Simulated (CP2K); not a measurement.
# TiSi: relaxation of cell and atoms with LDA

TiSi:

```
Ti Si
1.0
     3.79895    0.00000    0.00000
     0.00000    2.80027    0.00000
     0.00000    0.46896    2.76073
Ti Si
1 1
Direct
  0.00000 0.04484 0.04484
  0.50000 0.55666 0.55666
```

The cell comes from a database or a generator and needn't be the stable form of this composition.

```yaml
Program: CP2K 2026.2
Task: relaxation of cell and atoms
Functional: LDA
Potentials_or_basis: GTH_POTENTIALS Ti GTH-PADE-q12, Si GTH-PADE-q4; TZVP-MOLOPT-PBE-GTH basis
Density_cutoff: 6123 eV
k_mesh: 6 × 7 × 7
Occupations: fermi-dirac, width 0.05 eV
Spin: no spin polarisation
SCF_solver: diagonalisation with k points
Quickstep_method: GPW
EPS_DEFAULT: 1.0E-9
EPS_SCF: 1.0E-6
MAX_SCF: 100
SCF_GUESS: ATOMIC
Mesh_centred_on_Gamma: yes
CHOLESKY: OFF
EPS_EIGVAL: 1.0E-7
MIXING_METHOD: BROYDEN_MIXING
MIXING_ALPHA: 0.4
NBUFFER: 8
NGRIDS: 4
EXTRAPOLATION: USE_PREV_P
Basis_sets: Ti TZVP-MOLOPT-PBE-GTH-q12, Si TZVP-MOLOPT-PBE-GTH-q4
Potentials: Ti GTH-PADE-q12 of GTH_POTENTIALS, Si GTH-PADE-q4 of GTH_POTENTIALS
ADDED_MOS: "[13]"
Optimiser: BFGS
Most_steps: 40
KEEP_SPACE_GROUP: yes
Force_threshold_eV/A: 0.03 eV/Å
PRESSURE_TOLERANCE_bar: 500 bar
Target_pressure_GPa: 0 GPa
REL_CUTOFF_Ry: 60 Ry
MIXING_BETA_1/bohr: 1.5 1/bohr
CUTOFF_of_the_grids: 450 Ry
```

| Item | Value |
| --- | --- |
| Relaxed volume | 13.78 Å³/atom |
| Relaxed cell | a = 3.757 Å, b = 2.721 Å, c = 2.722 Å, α = 82.08°, β = 90.00°, γ = 90.00° |
| Space group after relaxing (to 0.05 Å) | Cmmm (No. 65) |
| Energy gained by relaxing | 28.1 meV/atom |
| Ionic steps | 11 |
| Pressure after relaxing | 0.0 GPa |
| Largest force after relaxing | 0.011 eV/Å |
| Band gap on the k mesh | none (metal or under the smearing width) |
| Mulliken charges | Ti +0.09; Si -0.09 e |

Forces in eV/Å, atoms in the order of the input:
```
Ti   0.000 -0.008 -0.007
Si   0.000  0.008  0.007
```

Stress tensor (GPa, compression positive):
```
-0.16  0.00  0.00
 0.00  0.07 -0.13
 0.00 -0.13  0.05
```

The path:
```csv
step,energy change (eV),largest force (eV/Å),volume (Å³)
1,0.0000,0.0380,29.37
2,-0.0075,0.0391,29.22
3,-0.0482,0.0474,27.43
4,-0.0490,0.0459,27.62
5,-0.0494,0.0445,27.65
6,-0.0535,0.0208,27.80
7,-0.0554,0.0002,27.74
8,-0.0561,0.0124,27.62
9,-0.0561,0.0124,27.57
10,-0.0561,0.0113,27.56
11,-0.0561,0.0113,27.56
```

Final structure:
```xyz
2
Lattice="3.7571 0.0000 0.0000 0.0000 2.7210 0.0000 0.0000 0.3751 2.6961" Properties=species:S:1:pos:R:3 pbc="T T T"
Ti    0.0000    0.1598    0.1392
Si    1.8785    1.7023    1.4824
```

Levels at points of the mesh, in eV from the Fermi level:
```csv
k point,band 4,band 5,band 6,band 7,band 8,band 9,band 10,band 11,band 12,band 13
"(0.00, 0.00, 0.00)",-31.89,-12.13,-2.61,-1.77,-1.28,1.80,2.44,3.19,5.55,6.32
"(0.50, 0.00, 0.00)",-31.89,-10.71,-6.68,-0.95,0.49,0.74,1.75,3.27,7.53,8.50
```

Wall time 6.2 min on 1 thread of Arm Neoverse V2, on a shared host, peak memory 0.34 GiB.

Caveat: Mulliken charges move with the basis; the basis of atomic orbitals isn't converged, which shifts pressures, moduli and gaps.
